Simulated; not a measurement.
# LaSb: one input, then a changed one

The cell is COD entry 1537613, as deposited and not checked against the literature; nothing was relaxed.

First run: DFT, PBEsol, PAW with the program's default frozen-core files, scalar-relativistic.

Command: `dft run input.yaml --threads 1 --pin off --max-ram 2048MiB --backend cpu --events-out ev --progress --plain --runs-dir out` The run took about 9.1 s on 1 thread of a shared machine.

```yaml
crystal:
  lattice:
    - [0.0, 3.245, 3.245]
    - [3.245, 0.0, 3.245]
    - [3.245, 3.245, 0.0]
  atoms:
    - { symbol: La, position: [0.0, 0.0, 0.0] }
    - { symbol: Sb, position: [0.5, 0.5, 0.5] }
kpoints:
  mp_grid: { grid: [10, 10, 10] }
  band_path:
    path:
      - [0.0, 0.0, 0.0]
      - [0.5, 0.0, 0.5]
      - [0.625, 0.25, 0.625]
      - [0.375, 0.375, 0.75]
      - [0.0, 0.0, 0.0]
      - [0.5, 0.5, 0.5]
      - [0.5, 0.25, 0.75]
      - [0.5, 0.0, 0.5]
    npoints: 5
scf:
  occupations: { method: fermi_dirac, width: 0.05 }
hamiltonian:
  xc: pbesol
  pseudopotentials: { kind: paw }
output:
  forces: true
  stress: true
  eigenvalues: true
  efg: { contact_densities: true }
```

Result: converged; pressure -0.95 GPa; no gap on the k mesh; 6 SCF iterations.

Spin–orbit coupling is left out, though it moves levels of the heavy atoms by tenths of an eV or more.

A second input differs as follows:

```diff
@@ -22,4 +22,6 @@
 scf:
   occupations: { method: fermi_dirac, width: 0.05 }
+  convergence: { dr2_threshold: 1.0e-16 }
+  max_iter: 100
 hamiltonian:
   xc: pbesol
```

Q: Does the change harm the result?

A: Not here: the run converged; energy at zero smearing 0.0 meV/atom from the first run; pressure -0.95 GPa; no gap on the k mesh; 13 SCF iterations, so the odd setting did no harm in this case.
